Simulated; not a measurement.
**SiOs: one input, then a changed one**

The cell is the one relaxed in the Materials Project (mp-10015), not relaxed further here; entries there can be hypothetical. The listed cell was then made from it by scaling, straining or moving an atom.

First run: DFT, PBEsol, PAW with the program's default frozen-core files, scalar-relativistic.

Command: `dft run input.yaml --threads 1 --pin off --max-ram 2048MiB --backend cpu --events-out ev --progress --plain --runs-dir out` The run took 3 s on 1 thread of Arm Neoverse V1, on a shared host, peak memory 0.34 GiB.

```yaml
crystal:
  lattice:
    - [2.8879863449, 0.0, 0.0]
    - [0.0, 2.8879863449, 0.0]
    - [0.0, 0.0, 2.8879863449]
  atoms:
    - { symbol: Si, position: [0.5, 0.5, 0.5] }
    - { symbol: Os, position: [0.0, 0.0, 0.0] }
kpoints:
  mp_grid: { grid: [11, 11, 11] }
scf:
  occupations: { method: fermi_dirac, width: 0.03 }
hamiltonian:
  xc: pbesol
  pseudopotentials: { kind: paw }
output:
  forces: true
  stress: true
  eigenvalues: true
  efg: { contact_densities: true }
```

Result: converged; pressure 16.50 GPa; no gap on the k mesh; 6 SCF iterations.

Spin–orbit coupling is left out, though it moves levels of the heavy atoms by tenths of an eV or more.

A second input differs as follows:

```diff
@@ -10,5 +10,5 @@
   mp_grid: { grid: [11, 11, 11] }
 scf:
-  occupations: { method: fermi_dirac, width: 0.03 }
+  max_iter: 80
 hamiltonian:
   xc: pbesol
```

Problem. What is wrong with it, and what does the program do?

Solution. The fault is no occupation method. The run refused before any iteration. The log ends:
```
Error: YAML parse error: `scf.occupations.method` is required: fixed only where the cell keeps a band gap throughout the run, explicit beside scf.occupations.values (under evaluate: without them), else a smearing such as fermi_dirac (scf.occupations.width is optional; its entry in the input reference gives the default)
```
